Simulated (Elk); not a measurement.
**Bands of SmAs**

```yaml
crystal:
  lattice:
    - [0.00000, 2.97602, 2.97602]
    - [2.97602, 0.00000, 2.97602]
    - [2.97602, 2.97602, 0.00000]
  atoms:
    - { symbol: Sm, position: [0.50000, 0.50000, 0.50000] }
    - { symbol: As, position: [0.00000, 0.00000, 0.00000] }
```

Atoms are numbered in the order listed.

The cell is the one relaxed in the Materials Project (mp-1738), not relaxed further here; entries there can be hypothetical.

Semilocal functionals without a Hubbard term describe localised f shells poorly; where the shell is localised, the real material differs.

Runs of this kind can end on a higher state of the open shell or of the magnetic order, so this needn't be the ground state of the method.

No spin–orbit coupling, which matters for the heavy atoms here.

All numbers below come from Elk 11.2.3 with local patches, DFT, PBE, all-electron APW+lo, Dirac cores, scalar-relativistic bands.

Settings: a Γ-centred 10×10×10 k mesh, Fermi–Dirac smearing of 0.0816 eV, R·Kmax = 8 on the mean sphere radius, lmax = 10, spin-polarised from start moments Sm1 up, ending with a cell moment of 5.26 μB; no run of a second program bears this one out, and levels, gaps and moments can depend on Elk's basis and start.

Points in fractions of the reciprocal vectors of this cell: Γ (0, 0, 0), X (0.5, 0, 0.5), U (0.625, 0.25, 0.625), K (0.375, 0.375, 0.75), L (0.5, 0.5, 0.5), W (0.5, 0.25, 0.75). The path joins them by straight lines in the order Γ–X–U–K–Γ–L–W–X; legs that retrace an earlier one aren't tabulated. Energies are in eV from the Fermi level.

Question: Metal or insulator at this level of theory?

Answer: No gap opens: metallic or semimetallic.

Question: Tabulate bands 9 to 16 of the spin-down channel, counted from the lowest band of the run, along the path.

Answer: 
```json
{"k (1/Å)": "0.00", "point": "Γ", "band 9": "-16.90", "band 10": "-10.08", "band 11": "0.60", "band 12": "0.61", "band 13": "0.61", "band 14": "2.80", "band 15": "2.80", "band 16": "2.81"}
{"k (1/Å)": "0.15", "point": "", "band 9": "-16.91", "band 10": "-10.00", "band 11": "0.05", "band 12": "0.50", "band 13": "0.51", "band 14": "2.56", "band 15": "2.96", "band 16": "2.97"}
{"k (1/Å)": "0.30", "point": "", "band 9": "-16.93", "band 10": "-9.79", "band 11": "-0.92", "band 12": "0.30", "band 13": "0.31", "band 14": "2.15", "band 15": "3.20", "band 16": "3.23"}
{"k (1/Å)": "0.45", "point": "", "band 9": "-16.96", "band 10": "-9.55", "band 11": "-1.64", "band 12": "0.14", "band 13": "0.14", "band 14": "1.72", "band 15": "3.26", "band 16": "3.37"}
{"k (1/Å)": "0.60", "point": "", "band 9": "-16.99", "band 10": "-9.39", "band 11": "-1.94", "band 12": "0.05", "band 13": "0.05", "band 14": "1.33", "band 15": "3.28", "band 16": "3.39"}
{"k (1/Å)": "0.75", "point": "", "band 9": "-17.01", "band 10": "-9.37", "band 11": "-1.80", "band 12": "0.03", "band 13": "0.03", "band 14": "1.03", "band 15": "3.29", "band 16": "3.38"}
{"k (1/Å)": "0.90", "point": "", "band 9": "-17.03", "band 10": "-9.41", "band 11": "-1.46", "band 12": "0.04", "band 13": "0.04", "band 14": "0.84", "band 15": "3.30", "band 16": "3.37"}
{"k (1/Å)": "1.06", "point": "X", "band 9": "-17.04", "band 10": "-9.44", "band 11": "-1.28", "band 12": "0.05", "band 13": "0.05", "band 14": "0.77", "band 15": "3.30", "band 16": "3.37"}
{"k (1/Å)": "1.18", "point": "", "band 9": "-17.03", "band 10": "-9.40", "band 11": "-1.28", "band 12": "-0.33", "band 13": "-0.05", "band 14": "1.10", "band 15": "3.30", "band 16": "3.37"}
{"k (1/Å)": "1.30", "point": "", "band 9": "-17.02", "band 10": "-9.29", "band 11": "-1.26", "band 12": "-0.96", "band 13": "-0.30", "band 14": "1.64", "band 15": "3.30", "band 16": "3.35"}
{"k (1/Å)": "1.43", "point": "U", "band 9": "-17.00", "band 10": "-9.14", "band 11": "-1.58", "band 12": "-1.22", "band 13": "-0.59", "band 14": "2.25", "band 15": "3.28", "band 16": "3.34"}
{"k (1/Å)": "1.56", "point": "", "band 9": "-17.00", "band 10": "-9.09", "band 11": "-1.75", "band 12": "-1.18", "band 13": "-0.74", "band 14": "2.56", "band 15": "3.25", "band 16": "3.33"}
{"k (1/Å)": "1.69", "point": "", "band 9": "-17.02", "band 10": "-9.06", "band 11": "-1.85", "band 12": "-1.11", "band 13": "-0.91", "band 14": "2.93", "band 15": "3.16", "band 16": "3.30"}
{"k (1/Å)": "1.82", "point": "", "band 9": "-17.02", "band 10": "-9.06", "band 11": "-1.85", "band 12": "-1.11", "band 13": "-0.91", "band 14": "2.91", "band 15": "3.19", "band 16": "3.29"}
{"k (1/Å)": "1.95", "point": "", "band 9": "-17.00", "band 10": "-9.09", "band 11": "-1.75", "band 12": "-1.18", "band 13": "-0.74", "band 14": "2.55", "band 15": "3.26", "band 16": "3.31"}
{"k (1/Å)": "2.08", "point": "K", "band 9": "-17.00", "band 10": "-9.14", "band 11": "-1.58", "band 12": "-1.22", "band 13": "-0.59", "band 14": "2.25", "band 15": "3.27", "band 16": "3.34"}
{"k (1/Å)": "2.22", "point": "", "band 9": "-16.97", "band 10": "-8.99", "band 11": "-2.14", "band 12": "-1.13", "band 13": "-0.88", "band 14": "2.90", "band 15": "3.20", "band 16": "3.34"}
{"k (1/Å)": "2.36", "point": "", "band 9": "-16.95", "band 10": "-8.93", "band 11": "-2.44", "band 12": "-1.03", "band 13": "-0.98", "band 14": "3.10", "band 15": "3.24", "band 16": "3.34"}
{"k (1/Å)": "2.50", "point": "", "band 9": "-16.93", "band 10": "-9.01", "band 11": "-2.40", "band 12": "-1.03", "band 13": "-0.76", "band 14": "2.96", "band 15": "3.32", "band 16": "3.34"}
{"k (1/Å)": "2.64", "point": "", "band 9": "-16.91", "band 10": "-9.23", "band 11": "-2.04", "band 12": "-0.85", "band 13": "-0.46", "band 14": "2.80", "band 15": "3.25", "band 16": "3.35"}
{"k (1/Å)": "2.78", "point": "", "band 9": "-16.91", "band 10": "-9.53", "band 11": "-1.40", "band 12": "-0.52", "band 13": "-0.11", "band 14": "2.67", "band 15": "3.11", "band 16": "3.31"}
{"k (1/Å)": "2.92", "point": "", "band 9": "-16.91", "band 10": "-9.81", "band 11": "-0.60", "band 12": "-0.06", "band 13": "0.24", "band 14": "2.62", "band 15": "2.96", "band 16": "3.18"}
{"k (1/Å)": "3.06", "point": "", "band 9": "-16.91", "band 10": "-10.01", "band 11": "0.21", "band 12": "0.39", "band 13": "0.51", "band 14": "2.69", "band 15": "2.84", "band 16": "2.94"}
{"k (1/Å)": "3.19", "point": "Γ", "band 9": "-16.90", "band 10": "-10.08", "band 11": "0.60", "band 12": "0.61", "band 13": "0.61", "band 14": "2.80", "band 15": "2.80", "band 16": "2.81"}
{"k (1/Å)": "3.35", "point": "", "band 9": "-16.91", "band 10": "-10.00", "band 11": "0.18", "band 12": "0.40", "band 13": "0.40", "band 14": "2.70", "band 15": "2.89", "band 16": "2.90"}
{"k (1/Å)": "3.50", "point": "", "band 9": "-16.91", "band 10": "-9.75", "band 11": "-0.71", "band 12": "-0.04", "band 13": "-0.04", "band 14": "2.62", "band 15": "3.09", "band 16": "3.10"}
{"k (1/Å)": "3.65", "point": "", "band 9": "-16.92", "band 10": "-9.41", "band 11": "-1.64", "band 12": "-0.51", "band 13": "-0.50", "band 14": "2.65", "band 15": "3.26", "band 16": "3.29"}
{"k (1/Å)": "3.80", "point": "", "band 9": "-16.93", "band 10": "-9.05", "band 11": "-2.43", "band 12": "-0.88", "band 13": "-0.88", "band 14": "2.77", "band 15": "3.33", "band 16": "3.36"}
{"k (1/Å)": "3.96", "point": "", "band 9": "-16.93", "band 10": "-8.75", "band 11": "-2.97", "band 12": "-1.11", "band 13": "-1.11", "band 14": "2.91", "band 15": "3.36", "band 16": "3.36"}
{"k (1/Å)": "4.11", "point": "L", "band 9": "-16.93", "band 10": "-8.64", "band 11": "-3.16", "band 12": "-1.19", "band 13": "-1.19", "band 14": "2.97", "band 15": "3.36", "band 16": "3.37"}
{"k (1/Å)": "4.23", "point": "", "band 9": "-16.94", "band 10": "-8.68", "band 11": "-3.08", "band 12": "-1.18", "band 13": "-1.16", "band 14": "2.98", "band 15": "3.36", "band 16": "3.37"}
{"k (1/Å)": "4.36", "point": "", "band 9": "-16.95", "band 10": "-8.77", "band 11": "-2.84", "band 12": "-1.15", "band 13": "-1.08", "band 14": "3.00", "band 15": "3.33", "band 16": "3.36"}
{"k (1/Å)": "4.48", "point": "", "band 9": "-16.97", "band 10": "-8.89", "band 11": "-2.49", "band 12": "-1.12", "band 13": "-0.99", "band 14": "3.02", "band 15": "3.26", "band 16": "3.32"}
{"k (1/Å)": "4.61", "point": "", "band 9": "-17.00", "band 10": "-9.01", "band 11": "-2.07", "band 12": "-1.10", "band 13": "-0.93", "band 14": "3.04", "band 15": "3.15", "band 16": "3.30"}
{"k (1/Å)": "4.73", "point": "", "band 9": "-17.04", "band 10": "-9.09", "band 11": "-1.67", "band 12": "-1.08", "band 13": "-0.98", "band 14": "3.04", "band 15": "3.07", "band 16": "3.29"}
{"k (1/Å)": "4.86", "point": "W", "band 9": "-17.07", "band 10": "-9.12", "band 11": "-1.45", "band 12": "-1.07", "band 13": "-1.07", "band 14": "3.03", "band 15": "3.04", "band 16": "3.30"}
{"k (1/Å)": "4.99", "point": "", "band 9": "-17.07", "band 10": "-9.17", "band 11": "-1.26", "band 12": "-1.19", "band 13": "-0.88", "band 14": "2.53", "band 15": "3.26", "band 16": "3.30"}
{"k (1/Å)": "5.12", "point": "", "band 9": "-17.06", "band 10": "-9.29", "band 11": "-1.25", "band 12": "-0.78", "band 13": "-0.60", "band 14": "1.84", "band 15": "3.30", "band 16": "3.34"}
{"k (1/Å)": "5.25", "point": "", "band 9": "-17.04", "band 10": "-9.40", "band 11": "-1.28", "band 12": "-0.23", "band 13": "-0.22", "band 14": "1.16", "band 15": "3.30", "band 16": "3.37"}
{"k (1/Å)": "5.38", "point": "X", "band 9": "-17.04", "band 10": "-9.44", "band 11": "-1.28", "band 12": "0.05", "band 13": "0.05", "band 14": "0.77", "band 15": "3.30", "band 16": "3.37"}
```

The Elk run behind this (2 atoms in its input) took 3.4 min of wall time on one thread (processor not recorded).
